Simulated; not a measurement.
# Sr2RuO4: one cell, many SCF starts

Aim: see which self-consistent states Sr2RuO4 reaches from different starts at one fixed geometry, and which of them is lowest. System: Sr2RuO4, its experimental structure (space group I4/mmm); the cell holds 7 atoms. Source: COD entry 2001493; the sample's temperature and pressure aren't taken into account.

Program: an electronic-structure code. Level of theory: DFT PBE, PAW, plane waves, scalar-relativistic. These are calculated values, not measurements.

## (1) The starting structure

The structure is tetragonal, space group I4/mmm (No. 139). Conventional cell: a = 3.860 Å, b = 3.860 Å, c = 12.729 Å, α = 90.00°, β = 90.00°, γ = 90.00°. Around Sr (site symmetry 4mm) lie 9 O at 2.43 to 2.74 Å. Around Ru (site symmetry 4/mmm) lie 6 O at 1.93 to 2.06 Å. O (site symmetry mmm) has 2 Ru at 1.93 Å and 4 Sr at 2.69 Å as nearest neighbours. Around O (site symmetry 4mm) lie 1 Ru at 2.06 Å and 5 Sr at 2.43 to 2.74 Å.

Structure file:

```cif
data_structure
_symmetry_space_group_name_H-M 'I4/mmm'
_symmetry_Int_Tables_number 139
_cell_length_a 3.8603
_cell_length_b 3.8603
_cell_length_c 12.7290
_cell_angle_alpha 90.000
_cell_angle_beta 90.000
_cell_angle_gamma 90.000
_cell_volume 189.69
loop_
_atom_site_label
_atom_site_type_symbol
_atom_site_symmetry_multiplicity
_atom_site_Wyckoff_symbol
_atom_site_fract_x
_atom_site_fract_y
_atom_site_fract_z
_atom_site_occupancy
Sr1 Sr 4 e 0.00000 0.00000 0.14684 1
Ru1 Ru 2 b 0.50000 0.50000 0.00000 1
O1 O 4 c 0.00000 0.50000 0.00000 1
O2 O 4 e 0.00000 0.00000 0.33810 1
```

Atoms are counted from 1 in the order of input.yaml (O7 and so on).

First come: usual moment, plain SCF; no spin polarisation; spin on, no moments given (the program may seed its own), plain SCF. Further starts follow from what these give.

A plain SCF has the search for lower states switched off and ends at the first converged state. Ends within 0.2 meV/atom and 0.1 μB count as one state.

Site moments are integrals over atomic spheres and don't add up to the total.

## (2) Usual moment, plain SCF

The input, input.yaml:

```yaml
crystal:
  lattice:
    - [-1.93015, 1.93015, 6.3645]
    - [1.93015, -1.93015, 6.3645]
    - [1.93015, 1.93015, -6.3645]
  atoms:
    - { symbol: Sr, position: [0.14684, 0.14684, 0.0] }
    - { symbol: Sr, position: [0.85316, 0.85316, 0.0] }
    - { symbol: Ru, position: [0.5, 0.5, 0.0], spin: 2.0 }
    - { symbol: O, position: [0.5, 0.0, 0.5] }
    - { symbol: O, position: [0.0, 0.5, 0.5] }
    - { symbol: O, position: [0.3381, 0.3381, 0.0] }
    - { symbol: O, position: [0.6619, 0.6619, 0.0] }
magnetization:
  spin_polarized: true
hamiltonian:
  xc: pbe
  pseudopotentials: { kind: paw }
basis:
  ecutwfc: 420
kpoints:
  mp_grid: { grid: [5, 5, 7] }
scf:
  occupations: { method: fermi_dirac, width: 0.03 }
  lower_state_search: "off"
output:
  forces: true
  stress: true
  write_density: true
  write_potential: true
  elf: true
  volumetric_format: npy
```

Command:

```
> dft run input.yaml --threads 2 --pin off --max-ram 5120MiB --backend cpu --events-out ev --progress --plain --runs-dir out
```

Log (excerpt; [...] marks lines left out):

```text
Warning: crystal.symmetry: narrowed to the stabiliser of the k-point mesh — unitary ops 16 → 4; excluded 12 operations that carry a point of the 5×5×7 mesh (shift [0, 0, 0]) off the mesh (the run samples exactly the mesh kpoints.mp_grid names, as under crystal.symmetry.detect: false, and [...]
basis.fft_grid_basis auto: the FFT boxes are laid along the combinations [[1, -1, 0], [0, 1, 0], [1, 0, 1]] of the cell's own vectors, 5.459, 6.925 and 3.860 Å long. The dense box has 40×48×27 points. Along the cell's own vectors, as sized, it would have 48×48×48, 2.13 times as many. [...]
Pseudopotentials: kind: paw
Pseudopotential: Sr, paw, valence charge 10, recommended cutoff 420 eV (normal), Sr.paw
Pseudopotential: Ru, paw, valence charge 16, recommended cutoff 420 eV (normal), Ru.paw
Pseudopotential: O, paw, valence charge 6, recommended cutoff 420 eV (normal), O.paw
Functional definition: PBE
[...]
Crystal: 7 atoms, lattice volume = 94.843 Å³
Basis set: ecut = 420 eV, 1897 PW (Γ), FFT grids on a1−a2, a2, a1+a3, exchange–correlation on 80×96×54 points (8 copies of the dense FFT grid, shifted against one another)
Bands: 38, of which v1, the nominal top of the filled ones, is band 30 counted from 1 (29 counted from 0)
Symmetry: 4 space group operations
k-points: 54 of 175
[...]
Starting moments: Σ|m| = 2 μB on 1 of 7 sites
[...]
spin-set hold released at iteration 6 (site moments contracting): the magnetisation degrees of freedom join the quasi-Newton model from the next iteration; the mixer history was flushed
[...]
SCF iter  18: F=-15241.606037 eV  HF=-15241.606037 eV  |F-HF|=1.77e-9  |Δ(HF+E_count)|=   3.40e-9  Δρ=1.13e-6 (↑8.36e-7 ↓1.13e-6)  dr2=3.21e-9  dr2_m=1.58e-10  M=0.573 μB ∫|m|=0.586 μB  ethr=1.01e-11  ⟨swp⟩=5.9  Hψ=24009  notcnv=0
[...]
SCF converged after 18 iterations
Magnetization: 0.5726 μB (30.2863 up, 29.7137 down)
Absolute magnetization: 0.5871 μB (∫|ρ↑−ρ↓|, with the PAW one-centre terms)
Spin contamination: 0.0009 ħ² per cell (⟨S²⟩ above its minimum at these occupations)
Per-site moments (μB) at R_I (Å): [(0.0009421050432957217, 1.00425127275), (0.0009421050432958203, 1.00425127275), (0.29797446562902175, 0.796186875), (0.06804230311774138, 0.796186875), (0.06804230311774136, 0.796186875), (0.002674154972394977, 0.8500903537499999), (0.002674154972394881, [...]
Free energy (F): -15241.606037 eV
[...]
E sigma→0 (E₀):  -15241.601731 eV
Entropy (-TS):   -0.008613 eV (-1.230 meV/atom)
Fermi energy:    11.609861 eV
[...]
--- Forces (eV/Å), atoms counted from 1 ---
  atom   1  Sr     0.00032389     0.00032389     0.10908781
  atom   2  Sr    -0.00032389    -0.00032389    -0.10908781
  atom   3  Ru     0.00000000     0.00000000     0.00000000
  atom   4  O      0.00000000     0.00000000    -0.00000000
  atom   5  O      0.00000000     0.00000000    -0.00000000
  atom   6  O     -0.00024409    -0.00024409    -0.29672655
  atom   7  O      0.00024409     0.00024409     0.29672655
[...]
--- Stress (GPa, compression-positive) ---
        3.170263       0.006962      -0.001219
        0.006962       3.170263      -0.001219
       -0.001220      -0.001220       4.286691
  P = ⅓ Tr σ = 3.5424 GPa (35.424 kbar)
--- Band table (eV; the first three rows and the last of 108) ---
[...]
```

Run time: 29 s. Hardware: 2 threads of Intel Xeon Platinum 8488C (Sapphire Rapids), shared host; peak memory 0.6 GiB.

End: ferromagnetic, site moments Ru3 0.30 μB, total 0.57 μB per cell, no gap on the k-mesh.

The maps below are laid out on this run's own conventional cell (a, b, c = 3.860, 3.860, 12.729 Å).

Density in a lattice plane of the grid's cell (edges 3.86 and 12.73 Å, at 0.000 of the third edge), which holds Sr and Ru and O. It is the smooth density of the valence electrons, not physical close to the nuclei.

Ten even steps from '0' (0.02 e/Å³) to '9' (10.05 e/Å³):
```
00001000
21000001
12000002
11000001
00000000
31000001
63000003
10000000
31001001
95037305
31001001
10000000
63000003
31000001
00000000
11000001
12000002
21000001
00001000
00037300
```
Columns run along the first of these edges and rows up along the second, over one cell in 8 and 20 even steps from the bottom left corner. Atoms in the plane (fractional): Sr at (0.00, 0.15), Sr at (0.00, 0.85), Ru at (0.00, 0.50), O at (0.50, 0.50), O at (0.50, 0.00), O at (0.00, 0.34), O at (0.00, 0.66).

Spin density (up less down) in a lattice plane of the grid's cell (edges 3.86 and 12.73 Å, at 0.000 of the third edge), which holds Sr and Ru and O.

Ten even steps from ' ' (-0.01 e/Å³) to '@' (0.26 e/Å³):
```
        ..      
                
                
                
                
                
                
                
  ..    ..    ..
@@..    ==    ..
  ..    ..    ..
                
                
                
                
                
                
                
        ..      
      ======    
```
Columns run along the first of these edges and rows up along the second, over one cell in 8 and 20 even steps from the bottom left corner. Atoms in the plane (fractional): Sr at (0.00, 0.15), Sr at (0.00, 0.85), Ru at (0.00, 0.50), O at (0.50, 0.50), O at (0.50, 0.00), O at (0.00, 0.34), O at (0.00, 0.66).

## (3) No spin polarisation

Changes to input.yaml since step 2:

```diff
@@ -8,3 +8,3 @@
     - { symbol: Sr, position: [0.85316, 0.85316, 0.0] }
-    - { symbol: Ru, position: [0.5, 0.5, 0.0], spin: 2.0 }
+    - { symbol: Ru, position: [0.5, 0.5, 0.0] }
     - { symbol: O, position: [0.5, 0.0, 0.5] }
@@ -13,4 +13,2 @@
     - { symbol: O, position: [0.6619, 0.6619, 0.0] }
-magnetization:
-  spin_polarized: true
 hamiltonian:
```

Command:

```
> dft run input.yaml --threads 2 --pin off --max-ram 5120MiB --backend cpu --events-out ev --progress --plain --runs-dir out
```

Log:

```text
[... 14 lines as in an earlier run ...]
Bands: 37, of which v1, the nominal top of the filled ones, is band 30 counted from 1 (29 counted from 0)
[... 9 lines as in an earlier run ...]
Initial density: superposition of atomic densities (neutral atoms: chi_scale 0, normalization atom), corrected by the library's trained network
[... 2 lines as in an earlier run ...]
SCF iter   1: F=—  HF=-15241.592401 eV  |F-HF|=—  |Δ(HF+E_count)|=         —  Δρ=2.53e-3  dr2=2.40e-3  ethr=1.77e-3  ⟨swp⟩=8.3  Hψ=9936  notcnv=0  defer=14
preconditioner: auto → LDOS  [metal: Δε(μ)=0.008 eV  Ē_g=13.260 eV  σ=0.030 eV  W_gap=0.06  n_scr=32 (ndim 8)  ℏωp=26.4 eV  f_vac=0.015  D(μ)=4.29/eV (n_scr^D=32)  β→1.0]
SCF iter   2: F=—  HF=-15241.598982 eV  |F-HF|=—  |Δ(HF+E_count)|=   6.58e-3  Δρ=1.58e-3  dr2=1.59e-3  ethr=3.99e-6  ⟨swp⟩=3.2  Hψ=4998  notcnv=0  defer=97
SCF iter   3: F=—  HF=-15241.598608 eV  |F-HF|=—  |Δ(HF+E_count)|=   3.74e-4  Δρ=6.13e-4  dr2=2.36e-4  ethr=2.65e-6  ⟨swp⟩=2.0  Hψ=3083  notcnv=0  defer=97
SCF iter   4: F=—  HF=-15241.598572 eV  |F-HF|=—  |Δ(HF+E_count)|=   3.58e-5  Δρ=2.24e-4  dr2=4.47e-5  ethr=3.93e-7  ⟨swp⟩=2.0  Hψ=2551  notcnv=0  defer=97
SCF iter   5: F=—  HF=-15241.598601 eV  |F-HF|=—  |Δ(HF+E_count)|=   2.87e-5  Δρ=1.29e-4  dr2=2.06e-5  ethr=7.45e-8  ⟨swp⟩=1.7  Hψ=2649  notcnv=0  defer=97
SCF iter   6: F=—  HF=-15241.598599 eV  |F-HF|=—  |Δ(HF+E_count)|=   2.10e-6  Δρ=1.00e-4  dr2=8.09e-6  ethr=3.43e-8  ⟨swp⟩=2.0  Hψ=2165  notcnv=0  defer=97
SCF iter   7: F=—  HF=-15241.598597 eV  |F-HF|=—  |Δ(HF+E_count)|=   1.42e-6  Δρ=3.49e-5  dr2=1.29e-6  ethr=1.35e-8  ⟨swp⟩=2.6  Hψ=3325  notcnv=0  defer=97
SCF iter   8: F=-15241.598597 eV  HF=-15241.598597 eV  |F-HF|=2.98e-8  |Δ(HF+E_count)|=   2.28e-7  Δρ=6.96e-6  dr2=4.39e-8  ethr=1.67e-10  ⟨swp⟩=15.0  Hψ=16486  notcnv=0
SCF 1 converged in 8 iterations: F = -15241.598597 eV  dr2 = 4.39e-8
SCF converged after 8 iterations
Free energy (F): -15241.598597 eV
Harris-Foulkes:  -15241.598597 eV  (|F-HF|=2.98e-8)
Internal energy: -15241.586000 eV  (E = F + TS)
E sigma→0 (E₀):  -15241.592299 eV
Entropy (-TS):   -0.012597 eV (-1.800 meV/atom)
Fermi energy:    11.627856 eV
--- Per-component energies (eV) ---
  E_band       = -298.884225
  E_kinetic    = 1707.523657
  E_local      = -4972.940279  (includes V_loc(G=0)·N_el)
  E_nonlocal   = 939.740908
  E_hartree    = 1706.914024
  E_xc         = -834.769489
  E_vxc        = -943.282938  (∫ρ·V_xc dr)
  E_paw        = -9481.180866  (= ΣΔE_a)
  E_vpaw       = -443.754731  (= ΣTr[D̂ρ^β])
  E_aug_tail   = 0.009515  (compensation charges beyond the density's cutoff)
  E_ewald      = -4306.883469
  E_smearing   = -0.012597  (= −TS)
  E_closure    = -0.000000  (closes the sum)
  Σ components = -15241.598597   (vs F -15241.598597, Δ=0.00e0)
--- Forces (eV/Å), atoms counted from 1 ---
  atom   1  Sr    -0.00035735    -0.00035735     0.12145930
  atom   2  Sr     0.00035735     0.00035735    -0.12145930
  atom   3  Ru     0.00000000     0.00000000     0.00000000
  atom   4  O      0.00000000    -0.00000000     0.00000000
  atom   5  O     -0.00000000     0.00000000     0.00000000
  atom   6  O     -0.00007150    -0.00007150    -0.30457150
  atom   7  O      0.00007150     0.00007150     0.30457150
  max |Σ_I F_I| component: 0.00e0 eV/Å
--- Stress (GPa, compression-positive) ---
        2.946819      -0.015949      -0.001541
       -0.015949       2.946819      -0.001541
       -0.001541      -0.001541       4.370581
  P = ⅓ Tr σ = 3.4214 GPa (34.214 kbar)
--- Band table (eV; the first three rows and the last of 54) ---
  k-point 0: bands = ["-62.4690", "-32.5845", "-32.5810", "-32.2653", "-22.5132", "-22.4348", "-8.5267", "-7.6623", "-6.1694", "-5.7679", "-4.5048", "-4.5046", "-4.4063", "-4.4061", "-4.0758", "-4.0352", "6.3360", "6.3365", "6.6075", "6.6846", "7.5821", "7.9198", "7.9214", "8.2858", "8.2858", "8.8255", "9.4593", "9.5965", "9.5971", "10.6602", "10.6617", "11.9471", "13.2602", "14.8483", "15.1689", "16.0143", "16.8919"]
  k-point 1: bands = ["-62.4689", "-32.5893", "-32.5859", "-32.2646", "-22.4981", "-22.4319", "-8.3298", "-7.6014", "-6.3043", "-5.9578", "-4.5766", "-4.3950", "-4.3862", "-4.2594", "-4.0434", "-3.9593", "5.6852", "5.7317", "6.1516", "6.4099", "6.7329", "7.0815", "8.0152", "8.2055", "8.7845", "8.9955", "9.4557", "9.4916", "10.1271", "10.7061", "10.7822", "13.4444", "13.7172", "15.6413", "15.7122", "16.6641", "17.3717"]
  k-point 2: bands = ["-62.4686", "-32.6000", "-32.5967", "-32.2632", "-22.4654", "-22.4256", "-7.8491", "-7.4575", "-6.3438", "-6.0629", "-4.7345", "-4.3908", "-4.3598", "-4.2669", "-4.1233", "-3.8900", "4.2884", "4.5985", "5.1271", "5.6613", "6.0512", "6.8011", "8.4540", "8.5193", "8.5640", "9.1084", "9.3460", "9.4491", "11.3300", "11.4087", "11.4324", "14.4799", "15.8774", "16.3570", "16.4815", "17.7021", "18.1663"]
  k-point 53: bands = ["-62.4689", "-32.5903", "-32.5822", "-32.2648", "-22.4813", "-22.4538", "-8.4335", "-7.6107", "-6.0847", "-5.9714", "-4.5253", "-4.5012", "-4.4636", "-4.3610", "-3.9842", "-3.9474", "5.5154", "6.2019", "6.2814", "6.7457", "7.2239", "7.3876", "7.7538", "7.8276", "8.5546", "8.9978", "9.1760", "9.2618", "9.9738", "10.9568", "11.0186", "12.7357", "14.2399", "14.9492", "15.9650", "16.7801", "17.4310"]
```

Run time: 6.6 s. Hardware: 2 threads of Intel Xeon Platinum 8488C (Sapphire Rapids), shared host; peak memory 0.51 GiB.

The state reached is non-magnetic (no spin polarisation), no gap on the k-mesh. It lies 1.1 meV/atom above the lowest state so far (step 2).

Axes a, b and c in the maps are those of this run's conventional cell (a, b, c = 3.860, 3.860, 12.729 Å).

Density in a lattice plane of the grid's cell (edges 3.86 and 12.73 Å, at 0.000 of the third edge), which holds Sr and Ru and O.

Values in e/Å³, 12 rows by 6 columns:
```
 1.37  0.53  0.16  0.25  0.16  0.53
 2.10  1.93  0.14  0.03  0.14  1.92
 0.31  0.16  0.04  0.02  0.04  0.16
 7.59  1.69  0.12  0.03  0.12  1.69
 0.78  0.37  0.17  0.25  0.17  0.37
10.05  3.46  1.87  7.67  1.87  3.46
 0.78  0.37  0.17  0.25  0.17  0.37
 7.59  1.69  0.12  0.03  0.12  1.69
 0.31  0.16  0.04  0.02  0.04  0.16
 2.10  1.92  0.14  0.03  0.14  1.93
 1.37  0.53  0.16  0.25  0.16  0.53
 0.04  0.11  1.72  7.66  1.72  0.11
```
Columns run along the first of these edges and rows up along the second, over one cell in 6 and 12 even steps from the bottom left corner. Atoms in the plane (fractional): Sr at (0.00, 0.15), Sr at (0.00, 0.85), Ru at (0.00, 0.50), O at (0.50, 0.50), O at (0.50, 0.00), O at (0.00, 0.34), O at (0.00, 0.66).

ELF in the same plane.

Ten even steps from '0' (0.00) to '9' (0.85):
```
31289821
99302039
08900098
99400049
11000001
99710179
39710179
75102015
55179815
16182816
55189715
75102015
39710179
99710179
11000001
99400049
08900098
99302039
31289821
00792970
```
Columns run along the first of these edges and rows up along the second, over one cell in 8 and 20 even steps from the bottom left corner. Atoms in the plane (fractional): Sr at (0.00, 0.15), Sr at (0.00, 0.85), Ru at (0.00, 0.50), O at (0.50, 0.50), O at (0.50, 0.00), O at (0.00, 0.34), O at (0.00, 0.66).

Both are smooth fields of the valence electrons: close to the nuclei they are not physical.

The highest ELF values outside the cores: 0.85 in the shell around O, 0.6 Å from O; 0.85 beside O, off the lines to its neighbours, 0.6 Å from O.

## (4) Spin on, no moments given (the program may seed its own), plain SCF

Changes to input.yaml since step 3:

```diff
@@ -30 +30,3 @@
   volumetric_format: npy
+magnetization:
+  spin_polarized: true
```

Command:

```
> dft run input.yaml --threads 2 --pin off --max-ram 5120MiB --backend cpu --events-out ev --progress --plain --runs-dir out
```

Log (excerpt; [...] marks lines left out):

```text
[... 2 lines as in an earlier run ...]
band count auto-derived: 39 (N_el = 60.0; filled up to band 30; 37 by the electrons, moments and atoms)
[... 12 lines as in an earlier run ...]
Bands: 39, of which v1, the nominal top of the filled ones, is band 30 counted from 1 (29 counted from 0)
[... 9 lines as in an earlier run ...]
[...]
[... 2 lines as in an earlier run ...]
SCF iter   1: F=—  HF=-15248.630090 eV  |F-HF|=—  |Δ(HF+E_count)|=         —  Δρ=7.29e-2 (↑7.29e-2 ↓7.29e-2)  dr2=5.88e1  dr2_m=0.00e0  M=0.000 μB ∫|m|=0.000 μB  β_m=0.30  ethr=3.10e-3  ⟨swp⟩=8.9  Hψ=10851  notcnv=0
[...]
[... 1 line as in an earlier run ...]
[...]
SCF iter  19: F=-15241.606037 eV  HF=-15241.606037 eV  |F-HF|=2.27e-10  |Δ(HF+E_count)|=   1.18e-9  Δρ=3.79e-7 (↑3.15e-7 ↓3.79e-7)  dr2=4.13e-10  dr2_m=2.21e-11  M=0.573 μB ∫|m|=0.586 μB  ethr=4.67e-12  ⟨swp⟩=5.9  Hψ=23027  notcnv=0
[...]
SCF converged after 19 iterations
Magnetization: 0.5726 μB (30.2863 up, 29.7137 down)
Absolute magnetization: 0.5871 μB (∫|ρ↑−ρ↓|, with the PAW one-centre terms)
Spin contamination: 0.0009 ħ² per cell (⟨S²⟩ above its minimum at these occupations)
Per-site moments (μB) at R_I (Å): [(0.0009422591395115062, 1.00425127275), (0.0009422591395115823, 1.00425127275), (0.2979984940525071, 0.796186875), (0.06804585348876772, 0.796186875), (0.06804585348876781, 0.796186875), (0.002674020998676915, 0.8500903537499999), (0.0026740209986768244, [...]
Free energy (F): -15241.606037 eV
[...]
E sigma→0 (E₀):  -15241.601731 eV
Entropy (-TS):   -0.008613 eV (-1.230 meV/atom)
Fermi energy:    11.609871 eV
[... 34 lines left out: energy terms, forces, stress, bands ...]
```

Wall time 26 s (2 threads of Intel Xeon Platinum 8488C (Sapphire Rapids), shared host); peak memory 0.61 GiB.

This is the state of step 2 again (ferromagnetic), after 19 iterations.

## (5) Usual moment scaled by 0.1, plain SCF

Changes to input.yaml since step 4:

```diff
@@ -8,3 +8,3 @@
     - { symbol: Sr, position: [0.85316, 0.85316, 0.0] }
-    - { symbol: Ru, position: [0.5, 0.5, 0.0] }
+    - { symbol: Ru, position: [0.5, 0.5, 0.0], spin: 0.2 }
     - { symbol: O, position: [0.5, 0.0, 0.5] }
@@ -13,2 +13,4 @@
     - { symbol: O, position: [0.6619, 0.6619, 0.0] }
+magnetization:
+  spin_polarized: true
 hamiltonian:
@@ -26,7 +28 @@
   stress: true
-  write_density: true
-  write_potential: true
-  elf: true
-  volumetric_format: npy
-magnetization:
-  spin_polarized: true
```

Command:

```
> dft run input.yaml --threads 2 --pin off --max-ram 5120MiB --backend cpu --events-out ev --progress --plain --runs-dir out
```

Log (excerpt; [...] marks lines left out):

```text
[... 1 line as in an earlier run ...]
basis.fft_grid_basis auto: the FFT boxes are laid along the combinations [[1, 0, 1], [0, 1, 1], [0, 0, 1]] of the cell's own vectors, 3.860, 3.860 and 6.925 Å long. The dense box has 27×27×48 points. Along the cell's own vectors, as sized, it would have 48×48×48, 3.16 times as many. [...]
[... 11 lines as in an earlier run ...]
Basis set: ecut = 420 eV, 1897 PW (Γ), FFT grids on a1+a3, a2+a3, a3, exchange–correlation on 54×54×96 points (8 copies of the dense FFT grid, shifted against one another)
[... 11 lines as in an earlier run ...]
Starting moments: Σ|m| = 0.2 μB on 1 of 7 sites
[... 2 lines as in an earlier run ...]
SCF iter   1: F=—  HF=-15254.806729 eV  |F-HF|=—  |Δ(HF+E_count)|=         —  Δρ=1.14e-1 (↑1.14e-1 ↓1.08e-1)  dr2=1.49e2  dr2_m=1.13e-2  M=0.090 μB ∫|m|=0.103 μB  β_m=0.30  ethr=3.10e-3  ⟨swp⟩=10.0  Hψ=21804  notcnv=0
[...]
SCF iter  24: F=-15241.606037 eV  HF=-15241.606037 eV  |F-HF|=1.17e-9  |Δ(HF+E_count)|=   1.09e-9  Δρ=4.59e-7 (↑4.59e-7 ↓4.54e-7)  dr2=1.98e-9  dr2_m=4.21e-11  M=0.573 μB ∫|m|=0.586 μB  ethr=1.00e-11  ⟨swp⟩=1.6  Hψ=11631  notcnv=0
[...]
SCF converged after 24 iterations
Magnetization: 0.5727 μB (30.2863 up, 29.7137 down)
Absolute magnetization: 0.5870 μB (∫|ρ↑−ρ↓|, with the PAW one-centre terms)
Spin contamination: 0.0009 ħ² per cell (⟨S²⟩ above its minimum at these occupations)
Per-site moments (μB) at R_I (Å): [(0.000942313002154296, 1.00425127275), (0.0009423130021542834, 1.00425127275), (0.29801157588619964, 0.796186875), (0.06804786906792863, 0.796186875), (0.0680478690679286, 0.796186875), (0.002674442561603776, 0.8500903537499999), (0.0026744425616037426, [...]
Free energy (F): -15241.606037 eV
[...]
E sigma→0 (E₀):  -15241.601731 eV
Entropy (-TS):   -0.008613 eV (-1.230 meV/atom)
Fermi energy:    11.609851 eV
[... 29 lines left out: energy terms, forces, stress ...]
```

Wall time 18 s (2 threads of Intel Xeon Platinum 8488C (Sapphire Rapids), shared host); peak memory 0.58 GiB.

Nothing new: the 24 iterations lead to the state found in step 2 (ferromagnetic).

(Continued in part 2 of 2.)
